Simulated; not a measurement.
Set up this calculation, as the native input.

* Task: band structure
* Functional: revPBE
* Potentials or basis: built-in PAW
* Cutoff: 420 eV (not typed: the program's choice for these potentials)
* k mesh: 7 × 7 × 4
* Occupations: fermi-dirac, width 0.05 eV
* Spin: no spin polarisation
* Path: [["G", "M", "K", "G", "A", "L", "H", "A"], ["L", "M"], ["K", "H"]]
* Points for each segment of the path: 14

MgTe:

```
Te Mg
1.0
     4.52000    0.00000    0.00000
    -2.26000    3.91443    0.00000
     0.00000    0.00000    7.33000
Te Mg
2 2
Direct
  0.66667 0.33333 0.88500
  0.33333 0.66667 0.38500
  0.66667 0.33333 0.50000
  0.33333 0.66667 0.00000
```

These files were run (other wordings do the same):

input.yaml

```yaml
crystal:
  lattice:
    - [4.52, 0.0, 0.0]
    - [-2.26, 3.9144348251, 0.0]
    - [0.0, 0.0, 7.33]
  atoms:
    - { symbol: Te, position: [0.6666666667, 0.3333333333, 0.885] }
    - { symbol: Te, position: [0.3333333333, 0.6666666667, 0.385] }
    - { symbol: Mg, position: [0.6666666667, 0.3333333333, 0.5] }
    - { symbol: Mg, position: [0.3333333333, 0.6666666667, 0.0] }
hamiltonian:
  xc: revpbe
  pseudopotentials: { kind: paw }
kpoints:
  mp_grid: { grid: [7, 7, 4] }
  band_path:
    path:
      - [[0.0, 0.0, 0.0], [0.5, 0.0, 0.0], [0.3333333333, 0.3333333333, 0.0], [0.0, 0.0, 0.0], [0.0, 0.0, 0.5], [0.5, 0.0, 0.5], [0.3333333333, 0.3333333333, 0.5], [0.0, 0.0, 0.5]]
      - [[0.5, 0.0, 0.5], [0.5, 0.0, 0.0]]
      - [[0.3333333333, 0.3333333333, 0.0], [0.3333333333, 0.3333333333, 0.5]]
    npoints: 14
scf:
  occupations: { method: fermi_dirac, width: 0.05 }
  n_extra_bands: 10
output:
  forces: true
  stress: true
  eigenvalues: true
  fatbands: true
```

Potentials or basis: built-in PAW.

The run is started by

```console
$ dft run input.yaml --threads 2 --pin off --max-ram 5632MiB --backend cpu --events-out ev --progress --plain --runs-dir out
```

It gave:

```json
{
 "Pressure": "3.4 GPa",
 "Largest force": "0.236 eV/Å",
 "Band gap on the k mesh": "2.71 eV, direct",
 "Band gap along the path": "2.71 eV, direct"
}
```

Caveat: spin-orbit coupling is left out, which moves the levels of the heavy elements; the PAW data sets come from PBE, with cores solved anew for the run's functional, which leaves a small shift of forces and pressure.

Run time: 33 s on 2 threads of Arm Neoverse V2 (shared host), peak memory 0.54 GiB.
